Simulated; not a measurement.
**A run on Nb2C that went wrong**

The input below was meant for crystalline Nb2C, with PBE, plane waves and PAW. Its settings were carried over from an input for a code that works in rydberg.

```yaml
crystal:
  lattice:
    - [3.1483736437, 0.0, 0.0]
    - [-1.5741868219, 2.7265715561, 0.0]
    - [0.0, 0.0, 4.9956079]
  atoms:
    - { symbol: Nb, position: [0.6666666667, 0.3333333333, 0.74864809] }
    - { symbol: Nb, position: [0.3333333333, 0.6666666667, 0.25135191] }
    - { symbol: C, position: [0.0, 0.0, 0.0] }
basis:
  ecutwfc: 50
kpoints:
  mp_grid: { grid: [15, 15, 8] }
hamiltonian:
  xc: pbe
scf:
  occupations: { method: gaussian, width: 0.1 }
output:
  forces: true
  stress: true
  eigenvalues: true
```

Output, shortened (HF is the Harris–Foulkes energy, dr2 the density residual in eV):

```text
Pseudopotential: C, paw, valence charge 4, recommended cutoff 420 eV (normal)
Crystal: 3 atoms, lattice volume = 42.884 Å³
Basis set: ecut = 50 eV, 35 PW (Γ), exchange–correlation on 16×16×24 points (8 copies of the dense FFT grid, shifted against one another)
Bands: 19, of which v1, the nominal top of the filled ones, is band 15 counted from 1 (14 counted from 0)
Symmetry: 12 space group operations
Space group: P-3m1 (ITA 164), of the structure as read, at distance tolerance 3.5e-5 Å
k-points: 192 of 1800
Initial density: superposition of atomic densities, corrected by the library's trained network
SCF iter   1: HF=-9057.854272 eV  Δρ=7.04e-1  dr2=2.12e2
SCF iter   2: HF=-8980.909438 eV  Δρ=4.88e-1  dr2=1.07e2
SCF iter   3: HF=-8897.016604 eV  Δρ=6.46e-2  dr2=2.28e0
SCF iter   4: HF=-8895.761363 eV  Δρ=1.14e-2  dr2=3.53e-2
   ...
SCF iter   7: HF=-8895.698441 eV  Δρ=9.45e-5  dr2=4.38e-6
SCF iter   8: HF=-8895.698439 eV  Δρ=3.59e-5  dr2=5.25e-7
SCF iter   9: F=-8895.698439 eV  HF=-8895.698439 eV  Δρ=2.52e-6  dr2=2.17e-9
the search or the solves at the SCF's close seem to have found levels that the self-consistency loop had missed (the run counts 1). By its estimate they hold under 1e-12 electrons; where the run keeps them, the occupations were computed again with them
SCF 1 converged in 9 iterations: F = -8895.698439 eV  dr2 = 2.17e-9
SCF converged after 9 iterations
Free energy (F): -8895.698439 eV
E sigma→0 (E₀):  -8895.695479 eV
Entropy (-TS):   -0.005922 eV (-1.974 meV/atom)
Fermi energy:    25.686112 eV
--- Forces (eV/Å), atoms counted from 1 ---
  atom   1  Nb     0.00000000    -0.00000000     3.34578343
  atom   2  Nb    -0.00000000     0.00000000    -3.34578343
  atom   3  C      0.00000000     0.00000000     0.00000000
--- Stress (GPa, compression-positive) ---
    -1697.923911      -0.000000      -0.000000
        0.000000   -1697.923911       0.000000
       -0.000000       0.000000   -1701.246206
  P = ⅓ Tr σ = -1699.0313 GPa (-16990.313 kbar)
```

**Question.** The run converged, but its numbers aren't those of the intended crystal and state. Why?

**Answer.** The fault is a cutoff meant in rydberg typed as eV. A bare number is read in eV; 1 Ry is 13.606 eV. The cure is a cutoff in eV, here the recommended one.

Mended input, as a difference:

```diff
 basis:
-  ecutwfc: 50
+  ecutwfc: 420
```

With the mended input the run converges and gives a pressure of -2.58 GPa, a largest force of 0.302 eV/Å, no gap. The faulty run's energy lay 154 eV per atom higher.

Time and hardware: of two timed runs behind this (PBE single point; inputs of 3 atoms), the shorter took 0.74 s of wall time and the longer 2.9 s, on 2 threads (processor not recorded). The program was a development build.
